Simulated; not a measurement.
A relaxation computed with an electronic-structure code, from input to last step.

```yaml
crystal:
  lattice:
    - [1.56887, -5.10435, 0.0]
    - [1.56887, 5.10435, 0.0]
    - [0.0, 0.0, 7.45875]
  atoms:
    - { symbol: Na, position: [0.2543, 0.7457, 0.25] }
    - { symbol: Na, position: [0.7457, 0.2543, 0.75] }
    - { symbol: Fe, position: [0.0, 0.0, 0.0], spin: 3.74 }
    - { symbol: Fe, position: [0.0, 0.0, 0.5], spin: 3.74 }
    - { symbol: F, position: [0.9158, 0.0842, 0.25] }
    - { symbol: F, position: [0.0842, 0.9158, 0.75] }
    - { symbol: F, position: [0.3722, 0.6278, 0.9437] }
    - { symbol: F, position: [0.6278, 0.3722, 0.4437] }
    - { symbol: F, position: [0.6278, 0.3722, 0.0563] }
    - { symbol: F, position: [0.3722, 0.6278, 0.5563] }
basis:
  ecutwfc: 420
kpoints:
  mp_grid: { grid: [10, 10, 4] }
hamiltonian:
  xc: pbe
  dispersion: d3bj
scf:
  occupations: { method: gaussian, width: 0.01 }
output:
  forces: true
  stress: true
  eigenvalues: true
  populations: true
  write_density: true
  write_potential: true
  elf: true
  volumetric_format: npy
magnetization:
  spin_polarized: true
relax:
  adjacent_minimum: "off"
  f_tol: 0.02
  max_steps: 70
  cell: { stress_tol: 0.1 }
```

```bash
dft run input.yaml --threads 2 --pin off --max-ram 5120MiB --backend cpu --events-out ev --progress --plain --runs-dir out
```

Theory: DFT PBE+D3(BJ), scalar-relativistic, plane waves, PAW.

Of 8 frames 8 are shown, positions in Å and forces in eV/Å; the SCF threshold varies from step to step. Steps run on the plane waves of an earlier cell, with a Pulay correction in the pressure. The basis is chosen afresh for the last frame, the zero of the energies, and can be on the way; energy and pressure step there, also at an unchanged geometry.

```xyz
10
Lattice="1.5689 -5.1044 0.0000 1.5689 5.1044 0.0000 0.0000 0.0000 7.4588" Properties=species:S:1:pos:R:3:forces:R:3 pbc="T T T" step=1 free_energy_over_end_meV_per_atom=3.38 pressure_GPa=1.17
Na    1.5689    2.5083    1.8647    0.0000    0.1800    0.0000
Na    1.5689   -2.5083    5.5941    0.0000   -0.1800    0.0000
Fe    0.0000    0.0000    0.0000    0.0000    0.0000    0.0000
Fe    0.0000    0.0000    3.7294    0.0000    0.0000    0.0000
F     1.5689   -4.2448    1.8647    0.0000    0.0380    0.0000
F     1.5689    4.2448    5.5941    0.0000   -0.0380    0.0000
F     1.5689    1.3047    7.0388    0.0000    0.2840   -0.0620
F     1.5689   -1.3047    3.3094    0.0000   -0.2840   -0.0620
F     1.5689   -1.3047    0.4199    0.0000   -0.2840    0.0620
F     1.5689    1.3047    4.1493    0.0000    0.2840    0.0620
10
Lattice="1.5690 -5.1108 0.0000 1.5690 5.1108 0.0000 0.0000 0.0000 7.4482" Properties=species:S:1:pos:R:3:forces:R:3 pbc="T T T" step=2 free_energy_over_end_meV_per_atom=1.37 pressure_GPa=0.53
Na    1.5690    2.5341    1.8621    0.0000    0.1150    0.0000
Na    1.5690   -2.5341    5.5862    0.0000   -0.1150    0.0000
Fe    0.0000    0.0000    0.0000    0.0000    0.0000    0.0000
Fe    0.0000    0.0000    3.7241    0.0000    0.0000    0.0000
F     1.5690   -4.2357    1.8621    0.0000   -0.0540    0.0000
F     1.5690    4.2357    5.5862    0.0000    0.0540    0.0000
F     1.5690    1.3227    7.0349    0.0000    0.1340   -0.0680
F     1.5690   -1.3227    3.3108    0.0000   -0.1340   -0.0680
F     1.5690   -1.3227    0.4133    0.0000   -0.1340    0.0680
F     1.5690    1.3227    4.1375    0.0000    0.1340    0.0680
10
Lattice="1.5664 -5.1414 0.0000 1.5664 5.1414 0.0000 0.0000 0.0000 7.4251" Properties=species:S:1:pos:R:3:forces:R:3 pbc="T T T" step=3 free_energy_over_end_meV_per_atom=0.33 pressure_GPa=-0.13
Na    1.5664    2.5746    1.8563    0.0000    0.0250    0.0000
Na    1.5664   -2.5746    5.5688    0.0000   -0.0250    0.0000
Fe    0.0000    0.0000    0.0000    0.0000    0.0000    0.0000
Fe    0.0000    0.0000    3.7125    0.0000    0.0000    0.0000
F     1.5664   -4.2579    1.8563    0.0000   -0.0630    0.0000
F     1.5664    4.2579    5.5688    0.0000    0.0630    0.0000
F     1.5664    1.3422    7.0022    0.0000    0.0090   -0.0160
F     1.5664   -1.3422    3.2897    0.0000   -0.0090   -0.0160
F     1.5664   -1.3422    0.4229    0.0000   -0.0090    0.0160
F     1.5664    1.3422    4.1354    0.0000    0.0090    0.0160
10
Lattice="1.5614 -5.1506 0.0000 1.5614 5.1506 0.0000 0.0000 0.0000 7.4213" Properties=species:S:1:pos:R:3:forces:R:3 pbc="T T T" step=4 free_energy_over_end_meV_per_atom=0.07 pressure_GPa=-0.06
Na    1.5614    2.5841    1.8553    0.0000    0.0000    0.0000
Na    1.5614   -2.5841    5.5660    0.0000    0.0000    0.0000
Fe    0.0000    0.0000    0.0000    0.0000    0.0000    0.0000
Fe    0.0000    0.0000    3.7106    0.0000    0.0000    0.0000
F     1.5614   -4.2746    1.8553    0.0000   -0.0260    0.0000
F     1.5614    4.2746    5.5660    0.0000    0.0260    0.0000
F     1.5614    1.3493    6.9941    0.0000   -0.0030    0.0010
F     1.5614   -1.3493    3.2834    0.0000    0.0030    0.0010
F     1.5614   -1.3493    0.4272    0.0000    0.0030   -0.0010
F     1.5614    1.3493    4.1379    0.0000   -0.0030   -0.0010
10
Lattice="1.5579 -5.1548 0.0000 1.5579 5.1548 0.0000 0.0000 0.0000 7.4291" Properties=species:S:1:pos:R:3:forces:R:3 pbc="T T T" step=5 free_energy_over_end_meV_per_atom=0.02 pressure_GPa=-0.02
Na    1.5579    2.5844    1.8573    0.0000   -0.0020    0.0000
Na    1.5579   -2.5844    5.5718    0.0000    0.0020    0.0000
Fe    0.0000    0.0000    0.0000    0.0000    0.0000    0.0000
Fe    0.0000    0.0000    3.7146    0.0000    0.0000    0.0000
F     1.5579   -4.2878    1.8573    0.0000    0.0020    0.0000
F     1.5579    4.2878    5.5718    0.0000   -0.0020    0.0000
F     1.5579    1.3531    7.0021    0.0000    0.0020   -0.0010
F     1.5579   -1.3531    3.2875    0.0000   -0.0020   -0.0010
F     1.5579   -1.3531    0.4270    0.0000   -0.0020    0.0010
F     1.5579    1.3531    4.1416    0.0000    0.0020    0.0010
10
Lattice="1.5579 -5.1548 0.0000 1.5579 5.1548 0.0000 0.0000 0.0000 7.4291" Properties=species:S:1:pos:R:3:forces:R:3 pbc="T T T" step=6 free_energy_over_end_meV_per_atom=0.03 pressure_GPa=-0.02
Na    1.5579    2.5844    1.8573    0.0000   -0.0020    0.0000
Na    1.5579   -2.5844    5.5718    0.0000    0.0020    0.0000
Fe    0.0000    0.0000    0.0000    0.0000    0.0000    0.0000
Fe    0.0000    0.0000    3.7146    0.0000    0.0000    0.0000
F     1.5579   -4.2878    1.8573    0.0000    0.0020    0.0000
F     1.5579    4.2878    5.5718    0.0000   -0.0020    0.0000
F     1.5579    1.3531    7.0021    0.0000    0.0020   -0.0010
F     1.5579   -1.3531    3.2875    0.0000   -0.0020   -0.0010
F     1.5579   -1.3531    0.4270    0.0000   -0.0020    0.0010
F     1.5579    1.3531    4.1416    0.0000    0.0020    0.0010
10
Lattice="1.5540 -5.1707 0.0000 1.5540 5.1707 0.0000 0.0000 0.0000 7.4206" Properties=species:S:1:pos:R:3:forces:R:3 pbc="T T T" step=7 free_energy_over_end_meV_per_atom=-0.02 pressure_GPa=0.02
Na    1.5540    2.5909    1.8551    0.0000    0.0010    0.0000
Na    1.5540   -2.5909    5.5654    0.0000   -0.0010    0.0000
Fe    0.0000    0.0000    0.0000    0.0000    0.0000    0.0000
Fe    0.0000    0.0000    3.7103    0.0000    0.0000    0.0000
F     1.5540   -4.3003    1.8551    0.0000   -0.0010    0.0000
F     1.5540    4.3003    5.5654    0.0000    0.0010    0.0000
F     1.5540    1.3576    6.9927    0.0000    0.0020   -0.0030
F     1.5540   -1.3576    3.2824    0.0000   -0.0020   -0.0030
F     1.5540   -1.3576    0.4279    0.0000   -0.0020    0.0030
F     1.5540    1.3576    4.1382    0.0000    0.0020    0.0030
10
Lattice="1.5540 -5.1707 0.0000 1.5540 5.1707 0.0000 0.0000 0.0000 7.4206" Properties=species:S:1:pos:R:3:forces:R:3 pbc="T T T" step=8 free_energy_over_end_meV_per_atom=0.00 pressure_GPa=0.02
Na    1.5540    2.5909    1.8551    0.0000    0.0010    0.0000
Na    1.5540   -2.5909    5.5654    0.0000   -0.0010    0.0000
Fe    0.0000    0.0000    0.0000    0.0000    0.0000    0.0000
Fe    0.0000    0.0000    3.7103    0.0000    0.0000    0.0000
F     1.5540   -4.3003    1.8551    0.0000   -0.0010    0.0000
F     1.5540    4.3003    5.5654    0.0000    0.0010    0.0000
F     1.5540    1.3576    6.9927    0.0000    0.0020   -0.0030
F     1.5540   -1.3576    3.2824    0.0000   -0.0020   -0.0030
F     1.5540   -1.3576    0.4279    0.0000   -0.0020    0.0030
F     1.5540    1.3576    4.1382    0.0000    0.0020    0.0030
```

It took 7.7 min on 2 threads of Arm Neoverse V1, on a shared host, peak memory 1.1 GiB.

The state reached may not be the lowest one. The program reads another magnetic order as possibly lower. Moments started parallel, and an antiferromagnetic order may lie lower. An atom lies near a switch of its D3 coefficient C6 between reference coordination numbers, so the dispersion energy changes steeply there and can make or shift the minimum.